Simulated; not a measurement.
# SnCl2 (Pnma) at 2 levels of theory

One geometry, relaxed with PBE; plane waves with PAW potentials, scalar-relativistic. No spin polarisation. Gaps are the least over mesh and band path; pressure is positive in compression.

Space group Pnma (No. 62). a = 8.137 Å, b = 4.318 Å, c = 10.340 Å, α = 90.00°, β = 90.00°, γ = 90.00°
```json
{"atom": "Sn", "site": "4c", "symmetry": ".m.", "x": "0.2274", "y": "0.2500", "z": "0.9532"}
{"atom": "Cl", "site": "4c", "symmetry": ".m.", "x": "0.0085", "y": "0.2500", "z": "0.1392"}
{"atom": "Cl", "site": "4c", "symmetry": ".m.", "x": "0.6455", "y": "0.2500", "z": "0.9122"}
```

| level | cutoff (eV) | k mesh | gap (eV) | pressure (GPa) |
| --- | --- | --- | --- | --- |
| PBE | 420 | 4×6×4 | 3.11 | 0.0 |

Task: What comes out on the same cell with r2SCAN?

Result:
| level | cutoff (eV) | k mesh | gap (eV) | pressure (GPa) |
| --- | --- | --- | --- | --- |
| r2SCAN | 500 | 4×6×4 | 3.46 | -1.2 |

The cell holds layers, chains or molecules and no dispersion correction was added, so their binding is poorly described.

It was relaxed from a cell as deposited in COD.

Wall time of the runs with 12 atoms in the input, where recorded: PBE cell relaxation, 74 s; PBE single point, 3.5 min; r2SCAN single point, 5.5 min. They ran on one thread of Intel Xeon Platinum 8488C (Sapphire Rapids). The times give a sense of scale, and aren't a controlled comparison. The hosts were shared with other jobs. The program was a development build.
